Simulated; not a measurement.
## Relaxation of Si$_{31}$Te

The calculation used DFT PBE, scalar-relativistic, plane waves, PAW. (420 eV cutoff, 3×3×3 k-mesh, Gaussian smearing of 0.01 eV, collinear spin)

What was changed: Te on a Si site (Wyckoff letter a), charge +1, atoms relaxed at the host's cell.

Spin-orbit coupling is left out, which matters for the bands and energies of heavy elements.

In a supercell of 32 atoms the defect feels its periodic images, and the cell reads as a metal on the mesh, so a level in the gap can't be told from a carrier in the bands.

Command:

```bash
dft run input.yaml --threads 4 --pin off --max-ram 8192MiB --backend cpu --events-out ev --progress --plain --runs-dir out
```

Input:

```yaml
crystal:
  lattice:
    - [5.4700937543, 5.4700937543, -5.4700937543]
    - [-5.4700937543, 5.4700937543, 5.4700937543]
    - [5.4700937543, -5.4700937543, 5.4700937543]
  atoms:
    - { symbol: Te, position: [0.4999509475, 0.7498559081, 1.0044539509], spin: 0.2 }
    - { symbol: Si, position: [0.2446173419, 0.7496320477, 0.2510784969] }
    - { symbol: Si, position: [0.0001441071, 0.749661934, 0.500455103] }
    - { symbol: Si, position: [0.5001313019, 1.0002490329, 0.7448357315] }
    - { symbol: Si, position: [0.7508073084, 0.7496265103, 0.7448458177] }
    - { symbol: Si, position: [0.2446233303, 1.0003055371, 1.0004493274] }
    - { symbol: Si, position: [0.006337777, 0.005144454, 0.2559315261] }
    - { symbol: Si, position: [0.5001600973, 0.2496687286, 0.5004606543] }
    - { symbol: Si, position: [0.7556918581, 0.0051823452, 0.5066251174] }
    - { symbol: Si, position: [0.2495164407, 0.2434358937, 0.7497680231] }
    - { symbol: Si, position: [0.0001504556, 0.2496558578, 0.0004394598] }
    - { symbol: Si, position: [0.5001365313, 0.4940499304, 0.251040111] }
    - { symbol: Si, position: [0.7556904439, 0.2558098227, 0.2559384109] }
    - { symbol: Si, position: [0.2494962593, 0.4989885405, 0.4942310135] }
    - { symbol: Si, position: [-0.0060576104, 0.4989562755, 0.7497466691] }
    - { symbol: Si, position: [0.7508164041, 0.4940935703, 0.0004462017] }
    - { symbol: Si, position: [0.218000521, 0.4670908962, 0.7197958324], spin: 0.2 }
    - { symbol: Si, position: [0.000435683, 0.4980746977, 0.0004157174] }
    - { symbol: Si, position: [0.751743759, 0.5014967159, 0.2520247597] }
    - { symbol: Si, position: [0.2485273523, 0.749616445, 0.5006807273] }
    - { symbol: Si, position: [0.5001401996, 0.4980652619, 0.500678663] }
    - { symbol: Si, position: [0.0004577197, 0.7496395576, 0.7488797627] }
    - { symbol: Si, position: [0.7804178464, 0.7483169804, -0.0049501626], spin: 0.2 }
    - { symbol: Si, position: [0.2520395964, 0.0012249463, 0.2520307281] }
    - { symbol: Si, position: [0.5038977995, 0.7493957379, 0.2878029733], spin: 0.2 }
    - { symbol: Si, position: [-0.0001297826, -0.0021988161, 0.500131991] }
    - { symbol: Si, position: [0.7517358275, 0.0012157964, 0.7522889627] }
    - { symbol: Si, position: [0.2485413037, 0.2498962352, 0.0003931606] }
    - { symbol: Si, position: [0.4999501853, 0.0299497074, -0.0009336304], spin: 0.2 }
    - { symbol: Si, position: [-0.0001165679, 0.2493436318, 0.2485776835] }
    - { symbol: Si, position: [0.7482691848, 0.2493415647, 0.5001109884] }
    - { symbol: Si, position: [0.5001765196, 0.2499143033, 0.7488702412] }
  host:
    lattice:
      - [0.0, 2.7350468771, 2.7350468771]
      - [2.7350468771, 0.0, 2.7350468771]
      - [2.7350468771, 2.7350468771, 0.0]
    atoms:
      - { symbol: Si, position: [0.75, 0.75, 0.75] }
      - { symbol: Si, position: [0.5, 0.5, 0.5] }
total_charge: 1
basis:
  ecutwfc: 420
  xc_grid: 2
kpoints:
  mp_grid: { grid: [3, 3, 3], shift: [0.0, 0.0, 0.0] }
hamiltonian:
  xc: pbe
scf:
  occupations: { method: gaussian, width: 0.01 }
output:
  forces: true
  stress: false
  eigenvalues: true
  populations: true
  charged_corrections:
    defect_position: [0.5, 0.75, 1.0]
    epsilon: [[12.9823, 0.0, 0.0], [0.0, 12.9823, 0.0], [0.0, 0.0, 12.9823]]
  write_density: true
  write_potential: true
  elf: true
  volumetric_format: npy
magnetization:
  spin_polarized: true
relax:
  adjacent_minimum: "off"
  f_tol: 0.025
  max_steps: 45
```

F is the free energy.

Steps:

```json
{"step": "1", "F − F(1) (eV)": "0.0000", "largest force component (eV/Å)": "0.545"}
{"step": "2", "F − F(1) (eV)": "-0.0352", "largest force component (eV/Å)": "0.211"}
{"step": "3", "F − F(1) (eV)": "-0.0430", "largest force component (eV/Å)": "0.006"}
{"step": "4", "F − F(1) (eV)": "-0.0430", "largest force component (eV/Å)": "0.006"}
```

Relaxed structure:

```yaml
crystal:
  lattice:
    - [5.47009, 5.47009, -5.47009]
    - [-5.47009, 5.47009, 5.47009]
    - [5.47009, -5.47009, 5.47009]
  atoms:
    - { symbol: Te, position: [0.50016, 0.74955, 0.00061] }
    - { symbol: Si, position: [0.24454, 0.74951, 0.25096] }
    - { symbol: Si, position: [0.00021, 0.74952, 0.50065] }
    - { symbol: Si, position: [0.50015, 0.99989, 0.74490] }
    - { symbol: Si, position: [0.75061, 0.74952, 0.74497] }
    - { symbol: Si, position: [0.24474, 0.00011, 0.00068] }
    - { symbol: Si, position: [0.00627, 0.00500, 0.25608] }
    - { symbol: Si, position: [0.50027, 0.24963, 0.50068] }
    - { symbol: Si, position: [0.75578, 0.00515, 0.50656] }
    - { symbol: Si, position: [0.24965, 0.24345, 0.74994] }
    - { symbol: Si, position: [0.00015, 0.24941, 0.00052] }
    - { symbol: Si, position: [0.50012, 0.49388, 0.25091] }
    - { symbol: Si, position: [0.75575, 0.25559, 0.25603] }
    - { symbol: Si, position: [0.24977, 0.49911, 0.49451] }
    - { symbol: Si, position: [0.99415, 0.49894, 0.75004] }
    - { symbol: Si, position: [0.75083, 0.49408, 0.00068] }
    - { symbol: Si, position: [0.22049, 0.46979, 0.72077] }
    - { symbol: Si, position: [0.00068, 0.49792, 0.00051] }
    - { symbol: Si, position: [0.75172, 0.50157, 0.25211] }
    - { symbol: Si, position: [0.24862, 0.74950, 0.50093] }
    - { symbol: Si, position: [0.50019, 0.49802, 0.50096] }
    - { symbol: Si, position: [0.00069, 0.74955, 0.74918] }
    - { symbol: Si, position: [0.77988, 0.74952, 0.00052] }
    - { symbol: Si, position: [0.25230, 0.00112, 0.25217] }
    - { symbol: Si, position: [0.50016, 0.74952, 0.28049] }
    - { symbol: Si, position: [0.99968, 0.99746, 0.50002] }
    - { symbol: Si, position: [0.75168, 0.00101, 0.75244] }
    - { symbol: Si, position: [0.24861, 0.24993, 0.00040] }
    - { symbol: Si, position: [0.50022, 0.02931, 0.00052] }
    - { symbol: Si, position: [0.99979, 0.24904, 0.24863] }
    - { symbol: Si, position: [0.74818, 0.24907, 0.49998] }
    - { symbol: Si, position: [0.50029, 0.25003, 0.74918] }
```

The run converged. The run took 9 min on 4 threads of Intel(R) Xeon(R) Processor @ 2.10GHz (Emerald Rapids), on a shared host, peak memory 2.6 GiB.